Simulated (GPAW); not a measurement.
# In2Au (Fm-3m) in GPAW: notebook

One crystal, In2Au, is run at these levels: PBE; tasks: single point.

Everything below comes from runs of GPAW 26.7.0. Logs are shortened: lines on timing, memory, paths and dates and some standing lists are left out, and cuts for length are marked. The log counts tension as positive stress, the text compression.

### 1 The crystal as given

The structure is cubic, space group Fm-3m (No. 225). The conventional cell has a = 6.502 Å, b = 6.502 Å, c = 6.502 Å, α = 90.00°, β = 90.00°, γ = 90.00°. Au (site symmetry m-3m) has 8 In at 2.82 Å as nearest neighbours. In (site symmetry -43m) is surrounded by 4 Au at 2.82 Å.

### 2 Single point, PBE

Contents of run.py:

```python
from ase.dft.bandgap import bandgap
from ase.io import read, write
from ase.units import Bohr, GPa
from gpaw import GPAW, PW
from gpaw.elf import elf_from_dft_calculation

atoms = read('POSCAR')

calc = GPAW(mode=PW(600),
            xc='PBE',
            kpts={'size': (7, 7, 7), 'gamma': True},
            occupations={'name': 'methfessel-paxton', 'order': 0, 'width': 0.022},
            nbands=32,
            convergence={'density': 1e-05, 'energy': 1e-05},
            maxiter=150,
            txt='gpaw.txt')
atoms.calc = calc
energy = atoms.get_potential_energy()
forces = atoms.get_forces()
stress = atoms.get_stress()
calc.write('gs.gpw')
write('result.traj', atoms)
print(f'Energy: {energy:.6f} eV')
print('Forces (eV/A):')
print(forces.round(4))
print('Stress (GPa):', (stress / GPa).round(3))
print('Fermi level:', round(calc.get_fermi_level(), 4), 'eV')
print(f'Gap: {bandgap(calc)[0]:.4f} eV, direct: {bandgap(calc, direct=True)[0]:.4f} eV')

# fields on the real-space grid
write('density.cube', atoms, data=calc.get_pseudo_density() * Bohr**3)
write('potential.cube', atoms, data=calc.get_electrostatic_potential())
write('elf.cube', atoms, data=elf_from_dft_calculation(calc).data)
```

Contents of POSCAR:

```
In2Au
1.0
    0.0000000000      3.2510000000      3.2510000000
    3.2510000000      0.0000000000      3.2510000000
    3.2510000000      3.2510000000      0.0000000000
Au In
1 2
Direct
    0.0000000000      0.0000000000      0.0000000000
    0.7500000000      0.7500000000      0.7500000000
    0.2500000000      0.2500000000      0.2500000000
```

Potentials or basis: GPAW PAW data sets (gpaw-data 1.2.1), pw.

Run with:

```sh
$ OMP_NUM_THREADS=1 python run.py
```

gpaw.txt:

```text
__  _  _
 | _ |_)|_||  |
 |__||  | ||/\| - 26.7.0

Input parameters:
  mode=PW(ecut=600.0),
  convergence={'density': 1e-05, 'energy': 1e-05},
  kpts=MonkhorstPack(size=(7, 7, 7), gamma=True),
  maxiter=150,
  nbands=32,
  occupations=Occupations(name='methfessel-paxton', order=0, width=0.022),
  xc=XC(name='PBE')

Diagonalizing LCAO Hamiltonian
Converting LCAO to pw mode

                      In

            In

       Au

Atoms  # Å, Bohr magnetons
|   | symbol |        x |        y |        z |    initial magnetic moments |
|---|--------|----------|----------|----------|-----------------------------|
| 0 |     Au | 0.000000 | 0.000000 | 0.000000 | ( 0.0000,  0.0000,  0.0000) |
| 1 |     In | 4.876500 | 4.876500 | 4.876500 | ( 0.0000,  0.0000,  0.0000) |
| 2 |     In | 1.625500 | 1.625500 | 1.625500 | ( 0.0000,  0.0000,  0.0000) |

Unit cell  # Å
| periodic |        x |        y |        z |  lengths |    angles |
|----------|----------|----------|----------|----------|-----------|
|      yes | 0.000000 | 3.251000 | 3.251000 | 4.597608 | 60.000000 |
|      yes | 3.251000 | 0.000000 | 3.251000 | 4.597608 | 60.000000 |
|      yes | 3.251000 | 3.251000 | 0.000000 | 4.597608 | 60.000000 |

Number of symmetries: 48
Symmetry operations  # r_c * U_cc + t_c -> r_c
|    | kind |            matrix            |
|----|------|------------------------------|
|  0 |  σ   |  1, 0, 0,  1, 0,-1,  1,-1, 0 |
|  1 |  C2  |  1, 0, 0,  1,-1, 0,  1, 0,-1 |
|  2 |  E   |  1, 0, 0,  0, 1, 0,  0, 0, 1 |
|  3 |  σ   |  1, 0, 0,  0, 0, 1,  0, 1, 0 |
|  4 |  C4  |  1, 0,-1,  1, 0, 0,  1,-1, 0 |
|  5 |  S6  |  1, 0,-1,  1,-1, 0,  1, 0, 0 |
|  6 |  σ   |  1, 0,-1,  0, 1,-1,  0, 0,-1 |
|  7 |  C3  |  1, 0,-1,  0, 0,-1,  0, 1,-1 |
|  8 |  S6  |  1,-1, 0,  1, 0, 0,  1, 0,-1 |
|  9 |  C4  |  1,-1, 0,  1, 0,-1,  1, 0, 0 |
| 10 |  C3  |  1,-1, 0,  0,-1, 1,  0,-1, 0 |
| 11 |  σ   |  1,-1, 0,  0,-1, 0,  0,-1, 1 |
| 12 |  σ   |  0, 1, 0,  1, 0, 0,  0, 0, 1 |
| 13 |  C4  |  0, 1, 0,  0, 1,-1, -1, 1, 0 |
| 14 |  C3  |  0, 1, 0,  0, 0, 1,  1, 0, 0 |
| 15 |  S6  |  0, 1, 0, -1, 1, 0,  0, 1,-1 |
| 16 |  C2  |  0, 1,-1,  1, 0,-1,  0, 0,-1 |
| 17 |  σ   |  0, 1,-1,  0, 1, 0, -1, 1, 0 |
| 18 |  S4  |  0, 1,-1,  0, 0,-1,  1, 0,-1 |
| 19 |  C4  |  0, 1,-1, -1, 1, 0,  0, 1, 0 |
| 20 |  C3  |  0, 0, 1,  1, 0, 0,  0, 1, 0 |
| 21 |  σ   |  0, 0, 1,  0, 1, 0,  1, 0, 0 |
| 22 |  S6  |  0, 0, 1,  0,-1, 1, -1, 0, 1 |
| 23 |  C4  |  0, 0, 1, -1, 0, 1,  0,-1, 1 |
| 24 |  S4  |  0, 0,-1,  1, 0,-1,  0, 1,-1 |
| 25 |  C3  |  0, 0,-1,  0, 1,-1,  1, 0,-1 |
| 26 |  C2  |  0, 0,-1,  0,-1, 0, -1, 0, 0 |
| 27 |  S6  |  0, 0,-1, -1, 0, 0,  0,-1, 0 |
| 28 |  S4  |  0,-1, 1,  1,-1, 0,  0,-1, 0 |
| 29 |  C4  |  0,-1, 1,  0, 0, 1, -1, 0, 1 |
| 30 |  C2  |  0,-1, 1,  0,-1, 0,  1,-1, 0 |
| 31 |  σ   |  0,-1, 1, -1, 0, 1,  0, 0, 1 |
| 32 |  C3  |  0,-1, 0,  1,-1, 0,  0,-1, 1 |
| 33 |  S6  |  0,-1, 0,  0, 0,-1, -1, 0, 0 |
| 34 |  S4  |  0,-1, 0,  0,-1, 1,  1,-1, 0 |
| 35 |  C2  |  0,-1, 0, -1, 0, 0,  0, 0,-1 |
| 36 |  C2  | -1, 1, 0,  0, 1, 0,  0, 1,-1 |
| 37 |  S6  | -1, 1, 0,  0, 1,-1,  0, 1, 0 |
| 38 |  S4  | -1, 1, 0, -1, 0, 1, -1, 0, 0 |
| 39 |  C3  | -1, 1, 0, -1, 0, 0, -1, 0, 1 |
| 40 |  S6  | -1, 0, 1,  0, 0, 1,  0,-1, 1 |
| 41 |  C2  | -1, 0, 1,  0,-1, 1,  0, 0, 1 |
| 42 |  C3  | -1, 0, 1, -1, 1, 0, -1, 0, 0 |
| 43 |  S4  | -1, 0, 1, -1, 0, 0, -1, 1, 0 |
| 44 |  C2  | -1, 0, 0,  0, 0,-1,  0,-1, 0 |
| 45 |  i   | -1, 0, 0,  0,-1, 0,  0, 0,-1 |
| 46 |  σ   | -1, 0, 0, -1, 1, 0, -1, 0, 1 |
| 47 |  C2  | -1, 0, 0, -1, 0, 1, -1, 1, 0 |
[... 72 lines left out ...]

  In:
    name:    Indium
    Z:       49.0
    valence: 13
    core:    36
    charge:  0.0  # [|e|]
    compensation charges:
      type: gauss
      rc: 0.36  # [Å]
      lmax: 2
    cutoffs:
      filter: 2.09  # [Å]
      core: 2.48  # [Å]
    projectors
    | kind |    occ | energy [eV] | rcut [Å] |
    |------|--------|-------------|----------|
    |   5s |  2.000 |      -8.203 |    1.185 |
    |   5p |  1.000 |      -2.521 |    1.244 |
    |   4d | 10.000 |     -18.629 |    1.148 |
    |    s |        |      19.008 |    1.185 |
    |    p |        |      24.691 |    1.244 |
    |    d |        |       8.583 |    1.148 |

    Using partial waves for In as LCAO basis

Reference energy: -836549.110430  # eV

eigensolver:
  PPCG
  Converge bands: occupied
  niter=2

density mixing:
  MSR1-Mixer
  Pratt-step length: 0.05
  Maximum mixing coefficient: 0.75
  Old densities: 10
  SVD Regularization: 0.005
  Good broyden scale: 1.0
  Trust region scale: 1.0
  Backstep threshold: 4.0
  History deletion threshold: 6.0
  Fourier metric: weight=20.0, sigma=0.015

occupation numbers:
  Methfessel-Paxton:
    width: 0.0220  # eV
    order: 0

poisson solver:
  ecut: 4800.0  # eV

xc functional:
  name: PBE with 2 nearest neighbor stencil

convergence criteria:
- Maximum integral of absolute [dens]ity change: 1e-05 electrons / valence electron
- Maximum [total energy] change in last 3 cyles: 1e-05 eV / valence electron
- Maximum integral of absolute [eigenst]ate change: 4e-08 eV^2 / valence electron
maximum number of iterations: 150

SCF iterations
|iter     | |      energy | eigst |  dens |
|---------|-|-------------|-------|-------|
|iter:   1| |  -10.222550 | -0.06 |       |
|iter:   2| |   -9.985622 | -2.10 | -1.19 |
|iter:   3| |   -9.416530 | -1.89 | -1.24 |
|iter:   4| |   -9.397976 | -3.15 | -1.71 |
|iter:   5| |   -9.393502 | -3.63 | -2.02 |
|iter:   6| |   -9.393569 | -5.11 | -2.80 |
|iter:   7| |   -9.393589c| -5.66 | -3.29 |
|iter:   8| |   -9.393589c| -7.74c| -4.55 |
|iter:   9| |   -9.393589c| -7.51c| -4.72 |
|iter:  10| |   -9.393589c| -8.31c| -5.50c|

Converged in 10 steps
Energy contributions relative to reference atoms: (reference = -836549.110430)

Energy contributions:
  Kinetic:          15.652967
  Coulomb:         -14.536567
  Zero:              0.488086
  External:          0.000000
  Xc:              -10.997819
  Entropy:          -0.000513
  Spinorbit:         0.000000
  ----------------------------
  Free energy:      -9.393846
  Extrapolated:     -9.393589

dipole moment: (-22.671236, -22.671236, -22.671236)  # |e|*Ang

Fermi level: 7.912
Eigenvalues  # (at kpt = [0.000, 0.000, 0.000])
| band index |      eig [eV] | occ [0-2] |
|------------|---------------|-----------|
|          0 |        -6.995 |     2.000 |
|        ... |               |           |
|          8 |        -6.353 |     2.000 |
|          9 |        -6.353 |     2.000 |
|         10 |        -2.149 |     2.000 |
|         11 |         2.183 |     2.000 |
|         12 |         2.183 |     2.000 |
|         13 |         2.183 |     2.000 |
[... 8 lines left out ...]
|         22 |        11.614 |     0.000 |
|         23 |        12.110 |     0.000 |
|        ... |               |           |
|         31 |        25.443 |     0.000 |

No gap
No difference between direct/indirect transitions

Forces  # eV/Ang
|        x |        y |        z |
|----------|----------|----------|
|  0.00000 | -0.00000 | -0.00000 |  # Au   0
| -0.00000 | -0.00000 |  0.00000 |  # In   1
|  0.00000 | -0.00000 | -0.00000 |  # In   2

Stress tensor  # eV/Ang^3
|         x |         y |         z |
|-----------|-----------|-----------|
| -0.032357 | -0.000000 | -0.000000 |
| -0.000000 | -0.032357 |  0.000000 |
| -0.000000 |  0.000000 | -0.032357 |

# Writing to gs.gpw (mode='')
```

Run time: 33 s. Hardware: 1 thread of Arm Neoverse V1, shared host; peak memory 0.21 GiB.

What came out:

```yaml
Free_energy: -9.3938 eV
Pressure: 5.2 GPa
Band_gap_on_the_k_mesh: none (metal or under the smearing width)
```

Caveat: with these Cu and Au data sets, volumes or pressures lay over 1.5 % or 2 GPa off other programs in two to four cells of ten.

### 3 Single point, PBE

Contents of run.py:

```python
from ase import Atoms
from ase.dft.bandgap import bandgap
from ase.io import write
from ase.units import GPa
from gpaw import GPAW, PW

atoms = Atoms(['Au', 'In', 'In'],
              cell=[[0.0, 3.251, 3.251],
                    [3.251, 0.0, 3.251],
                    [3.251, 3.251, 0.0]],
              scaled_positions=[[0.0, 0.0, 0.0],
                                [0.75, 0.75, 0.75],
                                [0.25, 0.25, 0.25]],
              pbc=True)

calc = GPAW(mode=PW(600),
            xc='PBE',
            kpts={'size': (7, 7, 7), 'gamma': True},
            occupations={'name': 'methfessel-paxton', 'order': 0, 'width': 0.023},
            nbands=32,
            convergence={'density': 1e-05, 'energy': 1e-05},
            maxiter=150,
            txt='gpaw.txt')
atoms.calc = calc
energy = atoms.get_potential_energy()
forces = atoms.get_forces()
stress = atoms.get_stress()
calc.write('gs.gpw')
write('result.traj', atoms)
print(f'Energy: {energy:.6f} eV')
print('Forces (eV/A):')
print(forces.round(4))
print('Stress (GPa):', (stress / GPa).round(3))
print('Fermi level:', round(calc.get_fermi_level(), 4), 'eV')
print(f'Gap: {bandgap(calc)[0]:.4f} eV, direct: {bandgap(calc, direct=True)[0]:.4f} eV')
```

Potentials or basis: GPAW PAW data sets (gpaw-data 1.2.1), pw.

Run with:

```sh
$ OMP_NUM_THREADS=1 python run.py
```

gpaw.txt:

```text
__  _  _
 | _ |_)|_||  |
 |__||  | ||/\| - 26.7.0

Input parameters:
  mode=PW(ecut=600.0),
  convergence={'density': 1e-05, 'energy': 1e-05},
  kpts=MonkhorstPack(size=(7, 7, 7), gamma=True),
  maxiter=150,
  nbands=32,
  occupations=Occupations(name='methfessel-paxton', order=0, width=0.023),
  xc=XC(name='PBE')

Diagonalizing LCAO Hamiltonian
Converting LCAO to pw mode

                      In

            In

       Au

Atoms  # Å, Bohr magnetons
|   | symbol |        x |        y |        z |    initial magnetic moments |
|---|--------|----------|----------|----------|-----------------------------|
| 0 |     Au | 0.000000 | 0.000000 | 0.000000 | ( 0.0000,  0.0000,  0.0000) |
| 1 |     In | 4.876500 | 4.876500 | 4.876500 | ( 0.0000,  0.0000,  0.0000) |
| 2 |     In | 1.625500 | 1.625500 | 1.625500 | ( 0.0000,  0.0000,  0.0000) |

Unit cell  # Å
| periodic |        x |        y |        z |  lengths |    angles |
|----------|----------|----------|----------|----------|-----------|
|      yes | 0.000000 | 3.251000 | 3.251000 | 4.597608 | 60.000000 |
|      yes | 3.251000 | 0.000000 | 3.251000 | 4.597608 | 60.000000 |
|      yes | 3.251000 | 3.251000 | 0.000000 | 4.597608 | 60.000000 |

Number of symmetries: 48
Symmetry operations  # r_c * U_cc + t_c -> r_c
|    | kind |            matrix            |
|----|------|------------------------------|
|  0 |  σ   |  1, 0, 0,  1, 0,-1,  1,-1, 0 |
|  1 |  C2  |  1, 0, 0,  1,-1, 0,  1, 0,-1 |
|  2 |  E   |  1, 0, 0,  0, 1, 0,  0, 0, 1 |
|  3 |  σ   |  1, 0, 0,  0, 0, 1,  0, 1, 0 |
|  4 |  C4  |  1, 0,-1,  1, 0, 0,  1,-1, 0 |
|  5 |  S6  |  1, 0,-1,  1,-1, 0,  1, 0, 0 |
|  6 |  σ   |  1, 0,-1,  0, 1,-1,  0, 0,-1 |
|  7 |  C3  |  1, 0,-1,  0, 0,-1,  0, 1,-1 |
|  8 |  S6  |  1,-1, 0,  1, 0, 0,  1, 0,-1 |
|  9 |  C4  |  1,-1, 0,  1, 0,-1,  1, 0, 0 |
| 10 |  C3  |  1,-1, 0,  0,-1, 1,  0,-1, 0 |
| 11 |  σ   |  1,-1, 0,  0,-1, 0,  0,-1, 1 |
| 12 |  σ   |  0, 1, 0,  1, 0, 0,  0, 0, 1 |
| 13 |  C4  |  0, 1, 0,  0, 1,-1, -1, 1, 0 |
| 14 |  C3  |  0, 1, 0,  0, 0, 1,  1, 0, 0 |
| 15 |  S6  |  0, 1, 0, -1, 1, 0,  0, 1,-1 |
| 16 |  C2  |  0, 1,-1,  1, 0,-1,  0, 0,-1 |
| 17 |  σ   |  0, 1,-1,  0, 1, 0, -1, 1, 0 |
| 18 |  S4  |  0, 1,-1,  0, 0,-1,  1, 0,-1 |
| 19 |  C4  |  0, 1,-1, -1, 1, 0,  0, 1, 0 |
| 20 |  C3  |  0, 0, 1,  1, 0, 0,  0, 1, 0 |
| 21 |  σ   |  0, 0, 1,  0, 1, 0,  1, 0, 0 |
| 22 |  S6  |  0, 0, 1,  0,-1, 1, -1, 0, 1 |
| 23 |  C4  |  0, 0, 1, -1, 0, 1,  0,-1, 1 |
| 24 |  S4  |  0, 0,-1,  1, 0,-1,  0, 1,-1 |
| 25 |  C3  |  0, 0,-1,  0, 1,-1,  1, 0,-1 |
| 26 |  C2  |  0, 0,-1,  0,-1, 0, -1, 0, 0 |
| 27 |  S6  |  0, 0,-1, -1, 0, 0,  0,-1, 0 |
| 28 |  S4  |  0,-1, 1,  1,-1, 0,  0,-1, 0 |
| 29 |  C4  |  0,-1, 1,  0, 0, 1, -1, 0, 1 |
| 30 |  C2  |  0,-1, 1,  0,-1, 0,  1,-1, 0 |
| 31 |  σ   |  0,-1, 1, -1, 0, 1,  0, 0, 1 |
| 32 |  C3  |  0,-1, 0,  1,-1, 0,  0,-1, 1 |
| 33 |  S6  |  0,-1, 0,  0, 0,-1, -1, 0, 0 |
| 34 |  S4  |  0,-1, 0,  0,-1, 1,  1,-1, 0 |
| 35 |  C2  |  0,-1, 0, -1, 0, 0,  0, 0,-1 |
| 36 |  C2  | -1, 1, 0,  0, 1, 0,  0, 1,-1 |
| 37 |  S6  | -1, 1, 0,  0, 1,-1,  0, 1, 0 |
| 38 |  S4  | -1, 1, 0, -1, 0, 1, -1, 0, 0 |
| 39 |  C3  | -1, 1, 0, -1, 0, 0, -1, 0, 1 |
| 40 |  S6  | -1, 0, 1,  0, 0, 1,  0,-1, 1 |
| 41 |  C2  | -1, 0, 1,  0,-1, 1,  0, 0, 1 |
| 42 |  C3  | -1, 0, 1, -1, 1, 0, -1, 0, 0 |
| 43 |  S4  | -1, 0, 1, -1, 0, 0, -1, 1, 0 |
| 44 |  C2  | -1, 0, 0,  0, 0,-1,  0,-1, 0 |
| 45 |  i   | -1, 0, 0,  0,-1, 0,  0, 0,-1 |
| 46 |  σ   | -1, 0, 0, -1, 1, 0, -1, 0, 1 |
| 47 |  C2  | -1, 0, 0, -1, 0, 1, -1, 1, 0 |

BZ-sampling:
  Number of BZ points: 343
  Number of IBZ points: 20

  Monkhorst-Pack size: [7, 7, 7]
  Monkhorst-Pack shift: [0, 0, 0]

K-points  # in reciprocal-cell coordinates
|     |                                coordinates |     weight |
|-----|--------------------------------------------|------------|
|   0 | (  0.00000000,   0.00000000,   0.00000000) | 0.00291545 |
|   1 | (  0.14285714,   0.14285714,   0.00000000) | 0.01749271 |
|   2 | (  0.14285714,   0.14285714,   0.14285714) | 0.02332362 |
|   3 | (  0.28571429,   0.14285714,   0.14285714) | 0.03498542 |
|   4 | (  0.28571429,   0.28571429,   0.00000000) | 0.01749271 |
|   5 | (  0.28571429,   0.28571429,   0.14285714) | 0.06997085 |
|   6 | (  0.28571429,   0.28571429,   0.28571429) | 0.02332362 |
|   7 | (  0.42857143,  -0.28571429,  -0.28571429) | 0.03498542 |
|   8 | (  0.42857143,   0.28571429,  -0.42857143) | 0.13994169 |
|   9 | (  0.42857143,   0.28571429,  -0.28571429) | 0.06997085 |
| ... |                                            |            |
|  19 | (  0.42857143,   0.42857143,   0.42857143) | 0.02332362 |

Plane wave coefficients: 2304
Cutoff: 600.0 eV

Spin-components: 1 (collinear spins)
Bands:           32
Projectors:      18
Spin-degeneracy: 2
Datatype:        complex128

Parallelization:
  kpt:    1
  domain: 1
  band:   1

Density:
  Valence electrons: 37.0
  Components: 1
  Grid points: [27 27 27]
  Charge: 0.0  # |e|

Potential:
  Grid points: [27 27 27]

species:
  Au:
    name:    Gold
    Z:       79.0
    valence: 11
    core:    68
    charge:  0.0  # [|e|]
    compensation charges:
      type: gauss
      rc: 0.42  # [Å]
      lmax: 2
    cutoffs:
      filter: 2.33  # [Å]
      core: 2.81  # [Å]
    projectors
    | kind |    occ | energy [eV] | rcut [Å] |
    |------|--------|-------------|----------|
    |   6s |  1.000 |      -5.728 |    1.323 |
    |   6p |  0.000 |      -0.775 |    1.323 |
    |   5d | 10.000 |      -6.891 |    1.323 |
    |    s |        |      21.484 |    1.323 |
    |    p |        |      26.436 |    1.323 |
    |    d |        |      20.321 |    1.323 |

    Using partial waves for Au as LCAO basis

  In:
    name:    Indium
    Z:       49.0
    valence: 13
    core:    36
    charge:  0.0  # [|e|]
    compensation charges:
      type: gauss
      rc: 0.36  # [Å]
      lmax: 2
    cutoffs:
      filter: 2.09  # [Å]
      core: 2.48  # [Å]
    projectors
    | kind |    occ | energy [eV] | rcut [Å] |
    |------|--------|-------------|----------|
    |   5s |  2.000 |      -8.203 |    1.185 |
    |   5p |  1.000 |      -2.521 |    1.244 |
    |   4d | 10.000 |     -18.629 |    1.148 |
    |    s |        |      19.008 |    1.185 |
    |    p |        |      24.691 |    1.244 |
    |    d |        |       8.583 |    1.148 |

    Using partial waves for In as LCAO basis

Reference energy: -836549.110430  # eV

eigensolver:
  PPCG
  Converge bands: occupied
  niter=2

density mixing:
  MSR1-Mixer
  Pratt-step length: 0.05
  Maximum mixing coefficient: 0.75
  Old densities: 10
  SVD Regularization: 0.005
  Good broyden scale: 1.0
  Trust region scale: 1.0
  Backstep threshold: 4.0
  History deletion threshold: 6.0
  Fourier metric: weight=20.0, sigma=0.015

occupation numbers:
  Methfessel-Paxton:
    width: 0.0230  # eV
    order: 0

poisson solver:
  ecut: 4800.0  # eV

xc functional:
  name: PBE with 2 nearest neighbor stencil

convergence criteria:
- Maximum integral of absolute [dens]ity change: 1e-05 electrons / valence electron
- Maximum [total energy] change in last 3 cyles: 1e-05 eV / valence electron
- Maximum integral of absolute [eigenst]ate change: 4e-08 eV^2 / valence electron
maximum number of iterations: 150

SCF iterations
|iter     | |      energy | eigst |  dens |
|---------|-|-------------|-------|-------|
|iter:   1| |  -10.222563 | -0.06 |       |
|iter:   2| |   -9.985638 | -2.10 | -1.19 |
|iter:   3| |   -9.416546 | -1.89 | -1.24 |
|iter:   4| |   -9.397981 | -3.15 | -1.71 |
|iter:   5| |   -9.393500 | -3.63 | -2.02 |
|iter:   6| |   -9.393568 | -5.11 | -2.80 |
|iter:   7| |   -9.393589c| -5.66 | -3.29 |
|iter:   8| |   -9.393589c| -7.74c| -4.55 |
|iter:   9| |   -9.393589c| -7.51c| -4.72 |
|iter:  10| |   -9.393589c| -8.31c| -5.50c|

Converged in 10 steps
Energy contributions relative to reference atoms: (reference = -836549.110430)

Energy contributions:
  Kinetic:          15.656960
  Coulomb:         -14.540271
  Zero:              0.488094
  External:          0.000000
  Xc:              -10.998091
  Entropy:          -0.000561
  Spinorbit:         0.000000
  ----------------------------
  Free energy:      -9.393870
  Extrapolated:     -9.393589

dipole moment: (-22.671282, -22.671282, -22.671282)  # |e|*Ang

Fermi level: 7.912
Eigenvalues  # (at kpt = [0.000, 0.000, 0.000])
| band index |      eig [eV] | occ [0-2] |
|------------|---------------|-----------|
|          0 |        -6.995 |     2.000 |
|        ... |               |           |
|          8 |        -6.353 |     2.000 |
|          9 |        -6.353 |     2.000 |
|         10 |        -2.149 |     2.000 |
|         11 |         2.183 |     2.000 |
|         12 |         2.183 |     2.000 |
|         13 |         2.183 |     2.000 |
[... 8 lines left out ...]
|         22 |        11.614 |     0.000 |
|         23 |        12.110 |     0.000 |
|        ... |               |           |
|         31 |        25.443 |     0.000 |

No gap
No difference between direct/indirect transitions

Forces  # eV/Ang
|        x |       y |       z |
|----------|---------|---------|
| -0.00000 | 0.00000 | 0.00000 |  # Au   0
| -0.00000 | 0.00000 | 0.00000 |  # In   1
|  0.00000 | 0.00000 | 0.00000 |  # In   2

Stress tensor  # eV/Ang^3
|         x |         y |         z |
|-----------|-----------|-----------|
| -0.032372 | -0.000000 | -0.000000 |
| -0.000000 | -0.032372 |  0.000000 |
| -0.000000 |  0.000000 | -0.032372 |

# Writing to gs.gpw (mode='')
```

Wall time 32 s (1 thread of Arm Neoverse V1, shared host); peak memory 0.21 GiB.

Results:

| Item | Value |
| --- | --- |
| Free energy | -9.3939 eV |
| Pressure | 5.2 GPa |
| Band gap on the k mesh | none (metal or under the smearing width) |

Levels at points of the mesh, in eV from the Fermi level:
```csv
k point,band 14,band 15,band 16,band 17,band 18,band 19,band 20,band 21,band 22,band 23
"(0.00, 0.00, 0.00)",-5.73,-4.88,-4.88,0.33,3.02,3.02,3.02,3.70,3.70,3.70
```

Caveat: with these Cu and Au data sets, volumes or pressures lay over 1.5 % or 2 GPa off other programs in two to four cells of ten. Spin-orbit coupling is left out, which matters for the levels of Au.
